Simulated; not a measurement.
LDA, PBE, PBEsol and r²SCAN on HgTe

```yaml
crystal:
  lattice:
    - [0.00000, 3.22350, 3.22350]
    - [3.22350, 0.00000, 3.22350]
    - [3.22350, 3.22350, 0.00000]
  atoms:
    - { symbol: Hg, position: [0.00000, 0.00000, 0.00000] }
    - { symbol: Te, position: [0.75000, 0.75000, 0.75000] }
```

Atom numbers follow the list: Hg1, Te2.

The cell is COD entry 1539232, as deposited and not checked against the literature; nothing was relaxed.

Spin–orbit coupling is left out, though it moves levels of the heavy atoms by tenths of an eV or more.

One fixed cell is solved with several functionals by LAPW (all electrons), scalar-relativistically. A positive pressure means that the functional wants a larger cell.

Sampling and basis: a Γ-centred 9×9×9 k mesh, Fermi–Dirac smearing of 0.05 eV, basis error target 0.5 meV/atom, no spin polarisation.

(1) One of the runs gave P (GPa) = 4.07, lowest level at Γ above −25 eV, from the valence-band top or, without a gap, the Fermi level (eV) = -12.10. Which setting was it?
A. PBE
B. r²SCAN
C. PBEsol
D. LDA

## Answers

(1) A. The full set:
| setting | P (GPa) | lowest level at Γ above −25 eV, from the valence-band top or, without a gap, the Fermi level (eV) |
| --- | --- | --- |
| PBE | 4.07 | -12.10 |
| LDA | -0.25 | -12.19 |
| PBEsol | 1.33 | -12.14 |
| r²SCAN | 2.69 | -12.52 |

Cost: 4 timed runs behind this (inputs of 2 atoms) needed 43 to 60 s of wall time each, on one thread of Arm Neoverse V2 (where recorded). Launch command of the longest: `dft run input.yaml --threads 1 --pin off --max-ram 2048MiB --backend cpu --events-out ev --progress --plain --runs-dir out`. Some hosts were shared, so the times are rough. The program was a development build.
